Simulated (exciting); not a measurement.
# MoPt (P-6m2) in exciting: reference runs

How does MoPt come out in PBEsol? The cell is run as given.

Program: exciting sodium. These are calculated values, not measurements. Logs are shortened: lines on timing, memory, paths and dates and some standing lists are left out, and cuts for length are marked.

### Step 1. Starting point

It takes space group P-6m2 (No. 187, hexagonal). Conventional cell: a = 2.821 Å, b = 2.821 Å, c = 4.527 Å, α = 90.00°, β = 90.00°, γ = 120.00°. Around Pt (site symmetry -6m2) lie 6 Mo at 2.79 Å and 6 Pt at 2.82 Å. Around Mo (site symmetry -6m2) lie 6 Pt at 2.79 Å and 6 Mo at 2.82 Å.

The cell comes from a database or a generator and needn't be the stable form of this composition.

### Step 2. Single point, PBEsol

Input file input.xml:

```xml
<input>
  <title>MoPt</title>
  <structure speciespath="./" tshift="false">
    <crystal scale="1">
      <basevect>5.331814502339 0.000000000000 0.000000000000</basevect>
      <basevect>-2.665907251170 4.617486807171 0.000000000000</basevect>
      <basevect>0.000000000000 0.000000000000 8.554956462080</basevect>
    </crystal>
    <species speciesfile="Pt.xml" rmt="2.3">
      <atom coord="0.333333333300 0.666666666700 0.500000000000"/>
    </species>
    <species speciesfile="Mo.xml" rmt="2.3">
      <atom coord="0.666666666700 0.333333333300 0.000000000000"/>
    </species>
  </structure>
  <groundstate do="fromscratch" ngridk="11 11 6" rgkmax="9" gmaxvr="14" lmaxapw="10" lmaxmat="10" lmaxvr="8" xctype="GGA_PBE_SOL" stype="Fermi Dirac" swidth="0.00183747" nempty="18" ValenceRelativity="iora*" epsengy="1e-05" epspot="1e-05" maxscl="60" tforce="true" outputlevel="normal"/>
</input>
```

Potentials or basis: all-electron LAPW+lo, shipped species files, valence relativity iora*.

Run with:

```sh
$ OMP_NUM_THREADS=1 exciting_smp
```

INFO.OUT:

```text
================================================================================
EXCITING SODIUM started
[... 10 lines left out ...]

 Lattice vectors (cartesian) :
      5.3318145023      0.0000000000      0.0000000000
     -2.6659072512      4.6174868072      0.0000000000
      0.0000000000      0.0000000000      8.5549564621

 Reciprocal lattice vectors (cartesian) :
      1.1784328402      0.6803685175     -0.0000000000
      0.0000000000      1.3607370350      0.0000000000
      0.0000000000     -0.0000000000      0.7344497117

 Unit cell volume                           :     210.6194617304
 Brillouin zone volume                      :       1.1777174408

 Species :    1 (Pt)
     parameters loaded from                 :    Pt.xml
     name                                   :    platinum
     nuclear charge                         :     -78.00000000
     electronic charge                      :      78.00000000
     atomic mass                            :  355605.43990000
     muffin-tin radius                      :       2.30000000
     # of radial points in muffin-tin       :     450

     atomic positions (lattice) :
       1 :   0.33333333  0.66666667  0.50000000

 Species :    2 (Mo)
     parameters loaded from                 :    Mo.xml
     name                                   :    molybdenum
     nuclear charge                         :     -42.00000000
     electronic charge                      :      42.00000000
     atomic mass                            :  174887.92120000
     muffin-tin radius                      :       2.30000000
     # of radial points in muffin-tin       :     400

     atomic positions (lattice) :
       1 :   0.66666667  0.33333333  0.00000000

 Total number of atoms per unit cell        :       2

 Spin treatment                             :    spin-unpolarised

 Number of Bravais lattice symmetries       :      24
 Number of crystal symmetries               :      12

 k-point grid                               :      11   11    6
 Total number of k-points                   :     104
 k-point set is reduced with crystal symmetries

 R^MT_min * |G+k|_max (rgkmax)              :       9.00000000
 Species with R^MT_min                      :       1 (Pt)
 Maximum |G+k| for APW functions            :       3.91304348
 Maximum |G| for potential and density      :      14.00000000

 G-vector grid sizes                        :      24    24    40
 Total number of G-vectors                  :    9777

 Maximum angular momentum used for
     APW functions                          :      10
     computing H and O matrix elements      :      10
     potential and density                  :       8
     inner part of muffin-tin               :       2

 Total nuclear charge                       :    -120.00000000
 Total electronic charge                    :     120.00000000
 Total core charge                          :      76.00000000
 Total valence charge                       :      44.00000000

 Number of empty states                     :      18
 Total number of valence states             :      41

 Maximum Hamiltonian size                   :     261
 Maximum number of plane-waves              :     222
 Total number of local-orbitals             :      39

 Exchange-correlation type                  :      22
     PBEsol, Phys. Rev. Lett. 100, 136406 (2008)
     Generalised gradient approximation (GGA)

[... 20 lines left out ...]
+ SCF iteration number :    1                                                  +
++++++++++++++++++++++++++++++++++++++++++++++++++++++++++++++++++++++++++++++++
 Total energy                               :    -22446.35742660
 _______________________________________________________________
 Fermi energy                               :         0.53453276
 Kinetic energy                             :     25326.87992745
 Coulomb energy                             :    -47300.14506053
 Exchange energy                            :      -465.22792007
 Correlation energy                         :        -7.86437345

 DOS at Fermi energy (states/Ha/cell)       :        42.83430469

 Electron charges :
     core                                   :        76.00000000
     core leakage                           :         0.00226869
     valence                                :        44.00000000
     interstitial                           :         5.21845631
     charge in muffin-tin spheres :
                  atom     1    Pt          :        75.10489612
                  atom     2    Mo          :        39.67664756
     total charge in muffin-tins            :       114.78154369
     total charge                           :       120.00000000

++++++++++++++++++++++++++++++++++++++++++++++++++++++++++++++++++++++++++++++++
+ SCF iteration number :    2                                                  +
++++++++++++++++++++++++++++++++++++++++++++++++++++++++++++++++++++++++++++++++
 Total energy                               :    -22496.26441605
 _______________________________________________________________
 Fermi energy                               :         0.52219713
 Kinetic energy                             :     25291.13134558
 Coulomb energy                             :    -47313.57947994
 Exchange energy                            :      -465.94690063
 Correlation energy                         :        -7.86938106

 DOS at Fermi energy (states/Ha/cell)       :        29.12504722

 Electron charges :
     core                                   :        76.00000000
     core leakage                           :         0.00209326
     valence                                :        44.00000000
     interstitial                           :         4.78827223
     charge in muffin-tin spheres :
                  atom     1    Pt          :        76.23583111
                  atom     2    Mo          :        38.97589666
     total charge in muffin-tins            :       115.21172777
     total charge                           :       120.00000000
[... 441 lines left out ...]
++++++++++++++++++++++++++++++++++++++++++++++++++++++++++++++++++++++++++++++++
+ SCF iteration number :   18                                                  +
++++++++++++++++++++++++++++++++++++++++++++++++++++++++++++++++++++++++++++++++
 Total energy                               :    -22489.02423892
 _______________________________________________________________
 Fermi energy                               :         0.49333521
 Kinetic energy                             :     25297.20829309
 Coulomb energy                             :    -47312.41426962
 Exchange energy                            :      -465.95097472
 Correlation energy                         :        -7.86728768

 DOS at Fermi energy (states/Ha/cell)       :        35.43011411

 Electron charges :
     core                                   :        76.00000000
     core leakage                           :         0.00207771
     valence                                :        44.00000000
     interstitial                           :         4.69013042
     charge in muffin-tin spheres :
                  atom     1    Pt          :        75.77284507
                  atom     2    Mo          :        39.53702450
     total charge in muffin-tins            :       115.30986958
     total charge                           :       120.00000000

 RMS change in effective potential (target) :  0.277017E-08  ( 0.100000E-04)
 Absolute change in total energy   (target) :  0.224814E-05  ( 0.100000E-04)
 Charge distance                   (target) :  0.360094E-09  ( 0.100000E-04)
 Abs. change in max-nonIBS-force   (target) :   0.00000      ( 0.500000E-04)

++++++++++++++++++++++++++++++++++++++++++++++++++++++++++++++++++++++++++++++++
| Convergency criteria checked for the last 2 iterations                       +
| Convergence targets achieved. Performing final SCF iteration                 +
++++++++++++++++++++++++++++++++++++++++++++++++++++++++++++++++++++++++++++++++
 Total energy                               :    -22489.02423894
 _______________________________________________________________
 Fermi energy                               :         0.49333521
 Kinetic energy                             :     25297.20829315
 Coulomb energy                             :    -47312.41426968
 Exchange energy                            :      -465.95097473
 Correlation energy                         :        -7.86728768

 DOS at Fermi energy (states/Ha/cell)       :        35.43011603

 Electron charges :
     core                                   :        76.00000000
     core leakage                           :         0.00207771
     valence                                :        44.00000000
     interstitial                           :         4.69013042
     charge in muffin-tin spheres :
                  atom     1    Pt          :        75.77284507
                  atom     2    Mo          :        39.53702452
     total charge in muffin-tins            :       115.30986958
     total charge                           :       120.00000000

++++++++++++++++++++++++++++++++++++++++++++++++++++++++++++++++++++++++++++++++
+ Self-consistent loop stopped                                                 +
++++++++++++++++++++++++++++++++++++++++++++++++++++++++++++++++++++++++++++++++
 STATE.OUT is written

--------------------------------------------------------------------------------
- Writing atomic positions and forces                                          -
--------------------------------------------------------------------------------

 Atomic positions (lattice) :
 atom     1  Pt  :     0.33333333    0.66666667    0.50000000
 atom     2  Mo  :     0.66666667    0.33333333    0.00000000

 Total atomic forces including IBS (cartesian) :
 atom     1  Pt  :    -0.00000000   -0.00000000    0.00000000
 atom     2  Mo  :     0.00000000    0.00000000    0.00000000

 Atomic force components including IBS (cartesian) :
 atom     1  Pt  :     0.00000000    0.00000000    0.00000000   HF force
                 :    -0.00000000    0.00000000    0.00000000   core correction
                 :     0.00000000    0.00000000    0.00000000   IBS correction
 atom     2  Mo  :    -0.00000000   -0.00000000    0.00000000   HF force
                 :     0.00000000   -0.00000000    0.00000000   core correction
                 :     0.00000000   -0.00000000    0.00000000   IBS correction

********************************************************************************
* Groundstate module stopped                                                   *
********************************************************************************

================================================================================
| EXCITING SODIUM stopped                                                      =
================================================================================
```

It took 2.2 min on 1 thread of Intel Xeon Platinum 8488C (Sapphire Rapids), shared host; peak memory 0.14 GiB.

What came out:

| Item | Value |
| --- | --- |
| Free energy | -611957.5358 eV |
| Band gap on the k mesh | none (metal or under the smearing width) |
| All electrons inside the program's atomic spheres | Pt 75.77; Mo 39.54 (radii Pt 2.3, Mo 2.3 bohr) |

Caveat: the log's total energy holds no entropy term; the free energy is that total less TS from the occupations.
